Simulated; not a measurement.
Method: DFT PBE, scalar-relativistic, plane waves, PAW.

Cutoff 420 eV; k points 9×9×6 on the computed 9-atom cell (Γ-centred); Gaussian smearing, width 0.10 eV; no spin polarisation.

Structure with the computed forces (eV/Å) in the last three columns:

```xyz
9
Lattice="4.7472 0.0000 0.0000 -2.3736 4.1112 0.0000 0.0000 0.0000 6.6178" Properties=species:S:1:pos:R:3:forces:R:3 pbc="T T T" pressure_GPa=4.33
V     2.3736    0.0000    0.0000    0.0000    0.0000    0.0000
V     1.1868    2.0556    4.4119    0.0000    0.0000    0.0000
V    -1.1868    2.0556    2.2059    0.0000    0.0000    0.0000
Ge    0.0000    1.3370    0.0000    0.0000    0.4420    0.0000
Ge    3.5894    0.6685    4.4119   -0.3830    0.2210    0.0000
Ge    1.2158    3.4427    2.2059   -0.3830   -0.2210    0.0000
Ge    2.3736    2.7742    0.0000    0.0000   -0.4420    0.0000
Ge   -1.2158    3.4427    4.4119    0.3830   -0.2210    0.0000
Ge    1.1578    0.6685    2.2059    0.3830    0.2210    0.0000
```

Stress tensor (GPa, compression positive):

```
5.15 0.00 0.00
0.00 5.15 0.00
0.00 0.00 2.69
```

Run time: the PBE single point behind this (9 atoms in its input) took 18 s (wall time) on 2 threads (processor not recorded). Command: `dft run input.yaml --threads 2 --pin off --max-ram 2662MiB --backend cpu --events-out ev --progress --plain --runs-dir out`. The program was a development build.
